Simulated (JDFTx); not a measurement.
# CdI2 (P-3m1) in JDFTx: band structure with PBEsol

Aim: the band structure of CdI2 with PBEsol.

Program: JDFTx 1.7.0 (patched build). These are calculated values, not measurements. Logs are shortened: lines on timing, memory, paths and dates and some standing lists are left out, and cuts for length are marked. The log counts tension as positive stress, the text compression.

**1. Starting point**

The structure is trigonal, space group P-3m1 (No. 164). The conventional cell has a = 4.244 Å, b = 4.244 Å, c = 6.859 Å, α = 90.00°, β = 90.00°, γ = 120.00°. I (site symmetry 3m) is surrounded by 3 Cd at 2.99 Å. Cd (site symmetry -3m) is surrounded by 6 I at 2.99 Å.

**2. Band structure, PBEsol**

The input, bands.in:

```
lattice \
    4.2440000000    -2.1220000000     0.0000000000 \
    0.0000000000     3.6754118137     0.0000000000 \
    0.0000000000     0.0000000000     6.8590000000
latt-scale 1.889726124626 1.889726124626 1.889726124626
coords-type Lattice
ion I      0.6666666667     0.3333333333     0.7508000000 1
ion I      0.3333333333     0.6666666667     0.2492000000 1
ion Cd     0.0000000000     0.0000000000     0.0000000000 1

ion-species pseudo/I.upf
ion-species pseudo/Cd.upf
elec-cutoff 51 408
elec-ex-corr gga-PBEsol
elec-smearing Fermi 0.0018374661
elec-n-bands 24
electronic-minimize nIterations 30 energyDiffThreshold 1e-06
davidson-band-ratio 1.3
forces-output-coords Cartesian
include path.kpoints
symmetries none
fix-electron-density run.$VAR

dump-name bands.$VAR
dump End Ecomponents EigStats BandEigs Kpoints Forces
```

The input, path.kpoints:

```
kpoint +0.0000000000 +0.0000000000 +0.0000000000 0.020000000000
kpoint +0.0833333333 +0.0000000000 +0.0000000000 0.020000000000
kpoint +0.1666666667 +0.0000000000 +0.0000000000 0.020000000000
kpoint +0.2500000000 +0.0000000000 +0.0000000000 0.020000000000
kpoint +0.3333333333 +0.0000000000 +0.0000000000 0.020000000000
kpoint +0.4166666667 +0.0000000000 +0.0000000000 0.020000000000
kpoint +0.5000000000 +0.0000000000 +0.0000000000 0.020000000000
kpoint +0.4444444444 +0.1111111111 +0.0000000000 0.020000000000
kpoint +0.3888888889 +0.2222222222 +0.0000000000 0.020000000000
kpoint +0.3333333333 +0.3333333333 +0.0000000000 0.020000000000
kpoint +0.2916666667 +0.2916666667 +0.0000000000 0.020000000000
kpoint +0.2500000000 +0.2500000000 +0.0000000000 0.020000000000
kpoint +0.2083333333 +0.2083333333 +0.0000000000 0.020000000000
kpoint +0.1666666667 +0.1666666667 +0.0000000000 0.020000000000
kpoint +0.1250000000 +0.1250000000 +0.0000000000 0.020000000000
kpoint +0.0833333333 +0.0833333333 +0.0000000000 0.020000000000
kpoint +0.0416666667 +0.0416666667 +0.0000000000 0.020000000000
kpoint +0.0000000000 +0.0000000000 +0.0000000000 0.020000000000
kpoint +0.0000000000 +0.0000000000 +0.1666666667 0.020000000000
kpoint +0.0000000000 +0.0000000000 +0.3333333333 0.020000000000
kpoint +0.0000000000 +0.0000000000 +0.5000000000 0.020000000000
kpoint +0.0714285714 +0.0000000000 +0.5000000000 0.020000000000
kpoint +0.1428571429 +0.0000000000 +0.5000000000 0.020000000000
kpoint +0.2142857143 +0.0000000000 +0.5000000000 0.020000000000
kpoint +0.2857142857 +0.0000000000 +0.5000000000 0.020000000000
kpoint +0.3571428571 +0.0000000000 +0.5000000000 0.020000000000
kpoint +0.4285714286 +0.0000000000 +0.5000000000 0.020000000000
kpoint +0.5000000000 +0.0000000000 +0.5000000000 0.020000000000
kpoint +0.4583333333 +0.0833333333 +0.5000000000 0.020000000000
kpoint +0.4166666667 +0.1666666667 +0.5000000000 0.020000000000
kpoint +0.3750000000 +0.2500000000 +0.5000000000 0.020000000000
kpoint +0.3333333333 +0.3333333333 +0.5000000000 0.020000000000
kpoint +0.2962962963 +0.2962962963 +0.5000000000 0.020000000000
kpoint +0.2592592593 +0.2592592593 +0.5000000000 0.020000000000
kpoint +0.2222222222 +0.2222222222 +0.5000000000 0.020000000000
kpoint +0.1851851852 +0.1851851852 +0.5000000000 0.020000000000
kpoint +0.1481481481 +0.1481481481 +0.5000000000 0.020000000000
kpoint +0.1111111111 +0.1111111111 +0.5000000000 0.020000000000
kpoint +0.0740740741 +0.0740740741 +0.5000000000 0.020000000000
kpoint +0.0370370370 +0.0370370370 +0.5000000000 0.020000000000
kpoint +0.0000000000 +0.0000000000 +0.5000000000 0.020000000000
kpoint +0.5000000000 +0.0000000000 +0.5000000000 0.020000000000
kpoint +0.5000000000 +0.0000000000 +0.3750000000 0.020000000000
kpoint +0.5000000000 +0.0000000000 +0.2500000000 0.020000000000
kpoint +0.5000000000 +0.0000000000 +0.1250000000 0.020000000000
kpoint +0.5000000000 +0.0000000000 +0.0000000000 0.020000000000
kpoint +0.3333333333 +0.3333333333 +0.0000000000 0.020000000000
kpoint +0.3333333333 +0.3333333333 +0.1666666667 0.020000000000
kpoint +0.3333333333 +0.3333333333 +0.3333333333 0.020000000000
kpoint +0.3333333333 +0.3333333333 +0.5000000000 0.020000000000
```

Potentials or basis: PseudoDojo-SR-PBEsol-0.4.1-standard with smoothed tails.

Command:

```
$ jdftx -c 1 -i bands.in -o bands.out
```

The log of the run:

```text
*************** JDFTx 1.7.0 (patched build) ***************

Input parsed successfully to the following command list (including defaults):

basis kpoint-dependent
coords-type Lattice
core-overlap-check vector
coulomb-interaction Periodic
davidson-band-ratio 1.3
dump End Forces BandEigs EigStats Ecomponents Kpoints
dump-name bands.$VAR
elec-cutoff 51 408
elec-eigen-algo Davidson
elec-ex-corr gga-PBEsol
elec-n-bands 24 1
elec-smearing Fermi 0.00183747
electronic-minimize  \
	dirUpdateScheme      FletcherReeves \
	linminMethod         DirUpdateRecommended \
	nIterations          30 \
	history              15 \
	knormThreshold       0 \
	maxThreshold         no \
	energyDiffThreshold  1e-06 \
	nEnergyDiff          2 \
	convergeAll          no \
	alphaTstart          1 \
	alphaTmin            1e-10 \
	updateTestStepSize   yes \
	alphaTreduceFactor   0.1 \
	alphaTincreaseFactor 3 \
	nAlphaAdjustMax      3 \
	wolfeEnergy          0.0001 \
	wolfeGradient        0.9 \
	abortOnFailedStep    no \
	fdTest               no
exchange-regularization WignerSeitzTruncated
fix-electron-density run.$VAR
fluid None
fluid-ex-corr lda-TF lda-PZ
fluid-gummel-loop 10 1.000000e-05
fluid-minimize  \
	dirUpdateScheme      PolakRibiere \
	linminMethod         DirUpdateRecommended \
	nIterations          100 \
	history              15 \
	knormThreshold       0 \
	maxThreshold         no \
	energyDiffThreshold  0 \
	nEnergyDiff          2 \
	convergeAll          no \
	alphaTstart          1 \
	alphaTmin            1e-10 \
	updateTestStepSize   yes \
	alphaTreduceFactor   0.1 \
	alphaTincreaseFactor 3 \
	nAlphaAdjustMax      3 \
	wolfeEnergy          0.0001 \
	wolfeGradient        0.9 \
	abortOnFailedStep    no \
	fdTest               no
fluid-solvent H2O 55.338 ScalarEOS \
	epsBulk 78.4 \
	pMol 0.92466 \
	epsInf 1.77 \
	Pvap 1.06736e-10 \
	sigmaBulk 4.62e-05 \
	Rvdw 2.61727 \
	Res 1.42 \
	tauNuc 343133 \
	poleEl 15 7 1
forces-output-coords Cartesian
ion I   0.666666666700000   0.333333333300000   0.750800000000000 1
ion I   0.333333333300000   0.666666666700000   0.249200000000000 1
ion Cd   0.000000000000000   0.000000000000000   0.000000000000000 1
ion-species pseudo/I.upf
ion-species pseudo/Cd.upf
ion-width 0
ionic-minimize  \
	dirUpdateScheme      L-BFGS \
	linminMethod         DirUpdateRecommended \
	nIterations          0 \
	history              15 \
	knormThreshold       0.0001 \
	maxThreshold         no \
	energyDiffThreshold  1e-06 \
	nEnergyDiff          2 \
	convergeAll          no \
	alphaTstart          1 \
	alphaTmin            1e-10 \
	updateTestStepSize   yes \
	alphaTreduceFactor   0.1 \
	alphaTincreaseFactor 3 \
	nAlphaAdjustMax      3 \
	wolfeEnergy          0.0001 \
	wolfeGradient        0.9 \
	abortOnFailedStep    no \
	fdTest               no
kpoint   0.000000000000   0.000000000000   0.000000000000  0.02000000000000
kpoint   0.083333333300   0.000000000000   0.000000000000  0.02000000000000
kpoint   0.166666666700   0.000000000000   0.000000000000  0.02000000000000
kpoint   0.250000000000   0.000000000000   0.000000000000  0.02000000000000
kpoint   0.333333333300   0.000000000000   0.000000000000  0.02000000000000
kpoint   0.416666666700   0.000000000000   0.000000000000  0.02000000000000
[... 42 lines left out ...]
kpoint   0.333333333300   0.333333333300   0.333333333300  0.02000000000000
kpoint   0.333333333300   0.333333333300   0.500000000000  0.02000000000000
kpoint-folding 1 1 1
latt-move-scale 1 1 1
latt-scale 1.88973 1.88973 1.88973
lattice  \
	   4.244000000000000   -2.122000000000000    0.000000000000000  \
	   0.000000000000000    3.675411813699999    0.000000000000000  \
	   0.000000000000000    0.000000000000000    6.859000000000000
lattice-minimize  \
	dirUpdateScheme      L-BFGS \
	linminMethod         DirUpdateRecommended \
	nIterations          0 \
	history              15 \
	knormThreshold       0 \
	maxThreshold         no \
	energyDiffThreshold  1e-06 \
	nEnergyDiff          2 \
	convergeAll          no \
	alphaTstart          1 \
	alphaTmin            1e-10 \
	updateTestStepSize   yes \
	alphaTreduceFactor   0.1 \
	alphaTincreaseFactor 3 \
	nAlphaAdjustMax      3 \
	wolfeEnergy          0.0001 \
	wolfeGradient        0.9 \
	abortOnFailedStep    no \
	fdTest               no
lcao-params -1 1e-06 0.00183747
pcm-variant GLSSA13
perturb-minimize  \
	nIterations            0 \
	algorithm              MINRES \
	residualTol            0.0001 \
	residualDiffThreshold  0.0001 \
	CGBypass               no \
	recomputeResidual      no
spintype no-spin
subspace-rotation-factor 1 yes
symmetries none
symmetry-threshold 0.0001

Applied RMS atom displacement 0 bohrs to make symmetries exact.

---------- Initializing the Grid ----------
R =
[         8.02        -4.01            0  ]
[            0      6.94552            0  ]
[            0            0      12.9616  ]
unit cell volume = 722.003
G =
[    0.78344   0.452319         -0  ]
[          0   0.904638          0  ]
[          0         -0   0.484753  ]
Minimum fftbox size, Smin = [  76  76  120  ]
Chosen fftbox size, S = [  80  80  120  ]

---------- Initializing tighter grid for wavefunction operations ----------
R =
[         8.02        -4.01            0  ]
[            0      6.94552            0  ]
[            0            0      12.9616  ]
unit cell volume = 722.003
G =
[    0.78344   0.452319         -0  ]
[          0   0.904638          0  ]
[          0         -0   0.484753  ]
Minimum fftbox size, Smin = [  52  52  84  ]
Chosen fftbox size, S = [  54  54  84  ]

---------- Exchange Correlation functional ----------
Initalized PBEsol GGA exchange.
Initalized PBEsol GGA correlation.

---------- Setting up pseudopotentials ----------
Width of ionic core gaussian charges (only for fluid interactions / plotting) set to 0

Reading pseudopotential file 'pseudo/I.upf':
  'I' pseudopotential, 'PBESOL' functional
  Generated using ONCVPSP code by D. R. Hamann
  7 valence electrons, 2 orbitals, 6 projectors, 1001 radial grid points, with lMax = 2
    5S    l: 0   occupation:  2.0   eigenvalue: -0.641221
    5P    l: 1   occupation:  5.0   eigenvalue: -0.260836
  Core radius for overlap checks: 2.24 bohrs.

Reading pseudopotential file 'pseudo/Cd.upf':
  'Cd' pseudopotential, 'PBESOL' functional
  Generated using ONCVPSP code by D. R. Hamann
  20 valence electrons, 4 orbitals, 6 projectors, 1001 radial grid points, with lMax = 2
    4S    l: 0   occupation:  2.0   eigenvalue: -3.888393
    4P    l: 1   occupation:  6.0   eigenvalue: -2.458287
    4D    l: 2   occupation: 10.0   eigenvalue: -0.431057
    5S    l: 0   occupation:  2.0   eigenvalue: -0.209481
  Core radius for overlap checks: 1.32 bohrs.

Initialized 2 species with 3 total atoms.

Folded 50 k-points by 1x1x1 to 50 k-points.

---------- Setting up k-points, bands, fillings ----------
No reducable k-points.
Computing the number of bands and number of electrons
Calculating initial fillings.
nElectrons:  34.000000   nBands: 24   nStates: 50

----- Setting up reduced wavefunction bases (one per k-point) -----
average nbasis = 12557.960 , ideal nbasis = 12559.954

---------- Setting up ewald sum ----------
Optimum gaussian width for ewald sums = 2.980136 bohr.
Real space sum over 1521 unit cells with max indices [  6  6  4  ]
Reciprocal space sum over 2873 terms with max indices [  6  6  8  ]

---------- Allocating electronic variables ----------
Reading n from file 'run.n' ... done
Initializing wave functions:  linear combination of atomic orbitals
Note: number of bands (24) exceeds available atomic orbitals (18)

----------- Band structure minimization -------------
Minimization will be done independently for each quantum number.

---- Minimization of quantum number:     0  [ +0.0000000 +0.0000000 +0.0000000 ]  0.040000000 ----
BandDavidson: Iter:   0  Eband: -0.238368009223632
BandDavidson: Iter:   1  Eband: -0.279976451539971  dEband: -4.160844e-02
BandDavidson: Iter:   2  Eband: -0.288246439918142  dEband: -8.269988e-03
BandDavidson: Iter:   3  Eband: -0.289868881660375  dEband: -1.622442e-03
[... 669 lines of inner loops ...]
BandDavidson: Iter:   9  Eband: -0.297143512547104  dEband: -1.072334e-06
BandDavidson: Iter:  10  Eband: -0.297144004238033  dEband: -4.916909e-07
BandDavidson: Converged (dEband<1.000000e-06)
	FillingsUpdate:  mu: +0.214100573  nElectrons: 34.000000

Dumping 'bands.eigStats' ...
	eMin: -3.556357 at state 18 ( [ +0.000000 +0.000000 +0.166667 ] spin 0 )
	HOMO: +0.170871 at state 20 ( [ +0.000000 +0.000000 +0.500000 ] spin 0 )
	mu  : +0.214101
	LUMO: +0.255426 at state 42 ( [ +0.500000 +0.000000 +0.375000 ] spin 0 )
	eMax: +0.547973 at state 43 ( [ +0.500000 +0.000000 +0.250000 ] spin 0 )
	HOMO-LUMO gap: +0.084555
	Optical gap  : +0.091563 at state 17 ( [ +0.000000 +0.000000 +0.000000 ] spin 0 )
Done!
[note: mu, HOMO and LUMO in a band run belong to the points of the path alone and aren't those of the crystal]
```

Wall time 2.9 min (1 thread of Arm Neoverse V1, shared host); peak memory 0.4 GiB.

What came out:

| Quantity | Value |
| --- | --- |
| Band gap along the path | 2.30 eV, indirect (least direct gap 2.49 eV) |

Levels at the corners of the path, in eV from the valence-band top:
```csv
point,band 14,band 15,band 16,band 17,band 18,band 19,band 20,band 21
Γ,-0.31,-0.15,-0.15,-0.13,2.36,4.32,6.28,6.28
M,-2.02,-1.54,-0.72,-0.12,2.60,4.88,5.83,6.45
K,-2.21,-1.96,-1.11,-1.11,2.63,6.96,6.96,7.32
Γ,-0.31,-0.15,-0.15,-0.13,2.36,4.32,6.28,6.28
A,-0.43,-0.43,0.00,0.00,3.53,4.36,6.06,6.06
L,-1.34,-1.23,-0.50,-0.44,2.31,4.81,5.73,6.54
H,-2.70,-2.32,-0.26,-0.26,3.43,5.43,5.43,7.01
A,-0.43,-0.43,0.00,0.00,3.53,4.36,6.06,6.06
L,-1.34,-1.23,-0.50,-0.44,2.31,4.81,5.73,6.54
M,-2.02,-1.54,-0.72,-0.12,2.60,4.88,5.83,6.45
K,-2.21,-1.96,-1.11,-1.11,2.63,6.96,6.96,7.32
H,-2.70,-2.32,-0.26,-0.26,3.43,5.43,5.43,7.01
```

Caveat: the k mesh is coarse (spacing up to 0.57 Å⁻¹), so the values aren't converged; spin-orbit coupling is left out, which moves the levels of the heavy elements.
